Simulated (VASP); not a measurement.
# TiPbO₃, band structure: which settings are enough?

TiPbO₃, Pm-3m (no. 221), 5 atoms in the cell. PBE; PAW potentials Pb_d, Ti_sv, O (PBE set). VASP 6.6.1.

Wanted: band energies at the path's corners within 0.02 eV; gap on the path within 0.01 eV.

What the run is for: bands; Route: fixed density (ICHARG 11).

Band energies at the path's corners: the two highest filled and two next bands alone, counted from the valence top.

POSCAR:
```
TiPbO3
1.0
    3.9690490000      0.0000000000      0.0000000000
    0.0000000000      3.9690490000      0.0000000000
    0.0000000000      0.0000000000      3.9690490000
Pb Ti O
1 1 3
Direct
    0.0000000000      0.0000000000      0.0000000000
    0.5000000000      0.5000000000      0.5000000000
    0.0000000000      0.5000000000      0.5000000000
    0.5000000000      0.5000000000      0.0000000000
    0.5000000000      0.0000000000      0.5000000000
```

The series start from Plane-wave cutoff (eV): 460; k-point mesh: 5 × 5 × 5; k points a path segment: 12; Bands in all (NBANDS): 37; Aspherical gradient terms in the spheres (LASPH): yes; Electronic threshold (eV): 1e-6. Each series keeps the choices made before it, and each single choice may use up half of a tolerance. Times cover all steps of a run.

## Plane-wave cutoff (eV)

| Plane-wave cutoff (eV) | Band energies at the path's corners, largest deviation (eV) | Gap on the path (eV) | Time (s) |
|---|---|---|---|
| 320 | 0.053 | 1.665 | 21 |
| 400 | 0.007 | 1.644 | 40 |
| 460 | 0.001 | 1.639 | 45 |
| 520 | 0.002 | 1.639 | 48 |
| 640 (reference) | 0.000 | 1.640 | 60 |

Chosen: 400, the loosest value from which every tighter one stays within half of the tolerance.

## k-point mesh

| k-point mesh | Band energies at the path's corners, largest deviation (eV) | Gap on the path (eV) |
|---|---|---|
| 2 × 2 × 2 | 0.369 | 1.281 |
| 3 × 3 × 3 | 0.090 | 1.559 |
| 4 × 4 × 4 | 0.019 | 1.630 |
| 5 × 5 × 5 | 0.004 | 1.644 |
| 6 × 6 × 6 | 0.001 | 1.647 |
| 7 × 7 × 7 | 0.000 | 1.648 |
| 9 × 9 × 9 (reference) | 0.000 | 1.648 |

Chosen: 5 × 5 × 5.

## k points a path segment

| k points a path segment | Band energies at the path's corners, largest deviation (eV) | Gap on the path (eV) | Time (s) |
|---|---|---|---|
| 5 | 0.000 | 1.644 | 24 |
| 8 | 0.000 | 1.644 | 31 |
| 12 | 0.000 | 1.644 | 40 |
| 20 | 0.000 | 1.644 | 62 |
| 32 (reference) | 0.000 | 1.644 | 81 |

Chosen: 5.

## Bands in all (NBANDS)

| Bands in all (NBANDS) | Band energies at the path's corners, largest deviation (eV) | Gap on the path (eV) | Time (s) |
|---|---|---|---|
| 24 | 0.006 | 1.643 | 17 |
| 25 | 0.000 | 1.643 | 18 |
| 26 | 0.000 | 1.644 | 19 |
| 28 | 0.001 | 1.643 | 19 |
| 37 | 0.000 | 1.644 | 24 |
| 47 (reference) | 0.000 | 1.644 | 28 |

Chosen: 24.

## Aspherical gradient terms in the spheres (LASPH)

| Aspherical gradient terms in the spheres (LASPH) | Band energies at the path's corners, largest deviation (eV) | Gap on the path (eV) | Time (s) |
|---|---|---|---|
| yes | 0.000 | 1.643 | 17 |
| no | 0.002 | 1.642 | 15 |

Chosen: yes; no other choice that stays within half of the tolerance saves 30 % of the time.

## Electronic threshold (eV)

| Electronic threshold (eV) | Band energies at the path's corners, largest deviation (eV) | Gap on the path (eV) | Time (s) |
|---|---|---|---|
| 0.001 | 0.028 | 1.656 | 14 |
| 0.0001 | 0.014 | 1.641 | 15 |
| 1e-5 | 0.003 | 1.644 | 17 |
| 1e-6 | 0.004 | 1.643 | 17 |
| 1e-7 (reference) | 0.000 | 1.644 | 19 |

Chosen: 1e-5.

## All choices together

| Input | Band energies at the path's corners, largest deviation (eV) | Gap on the path (eV) | Time (s) |
|---|---|---|---|
| the program's defaults (naive) | 0.010 | 1.635 | 20 |
| chosen settings | 0.012 | 1.644 | 17 |
| reference settings throughout | 0.000 | 1.645 | 256 |

The tolerance is met.

## The input

INCAR.step1:
```
GGA = PE
ISMEAR = 0
SIGMA = 0.03
LWAVE = F
LCHARG = T
NBANDS = 24
PREC = Accurate
LASPH = T
LREAL = F
ALGO = Normal
EDIFF = 1E-5
NELM = 120
GGA_COMPAT = F
ENCUT = 400
EFERMI = MIDGAP
LMAXMIX = 4
```

INCAR.step2, as INCAR.step1 but for:
```
- LCHARG = T
+ LCHARG = F
+ ICHARG = 11
```

KPOINTS.step1:
```
Automatic mesh
0
Gamma
  5 5 5
  0 0 0
```

KPOINTS.step2:
```
path GXMGRX,MR
5
line-mode
reciprocal
 0.0000000000  0.0000000000  0.0000000000  G
 0.0000000000  0.5000000000  0.0000000000  X

 0.0000000000  0.5000000000  0.0000000000  X
 0.5000000000  0.5000000000  0.0000000000  M

 0.5000000000  0.5000000000  0.0000000000  M
 0.0000000000  0.0000000000  0.0000000000  G

 0.0000000000  0.0000000000  0.0000000000  G
 0.5000000000  0.5000000000  0.5000000000  R

 0.5000000000  0.5000000000  0.5000000000  R
 0.0000000000  0.5000000000  0.0000000000  X

 0.5000000000  0.5000000000  0.0000000000  M
 0.5000000000  0.5000000000  0.5000000000  R
```

Commands (each step's output is kept before the next begins):
```
cat potpaw_PBE.64/Pb_d/POTCAR potpaw_PBE.64/Ti_sv/POTCAR potpaw_PBE.64/O/POTCAR > POTCAR
cp INCAR.step1 INCAR
cp KPOINTS.step1 KPOINTS
mpirun -np 1 vasp_std > vasp.out
cp INCAR.step2 INCAR
cp KPOINTS.step2 KPOINTS
mpirun -np 1 vasp_std > vasp.out
```

The naive input happens to agree within the tolerance here, in 20 s.

Limits: PBE gaps are mostly well below measured ones; spin-orbit coupling is off, though it shifts bands of the heavy elements by a tenth of an eV or more; 5 points a segment give these numbers, but are too few to draw the bands.

The chosen input took VASP 6.6.1 17 s on 1 core (Intel Xeon 6975P-C (Granite Rapids)), a shared host.

## An input that fails: cutoff far too low

It runs to its end, but against the unchanged starting input it is off by 0.588 eV in the band energies at the path's corners, 0.012 eV in the gap on the path.

Changes against the starting input:
```
(all steps)
- NELM = 120
- ENCUT = 460
+ NELM = 66
+ ENCUT = 180
```
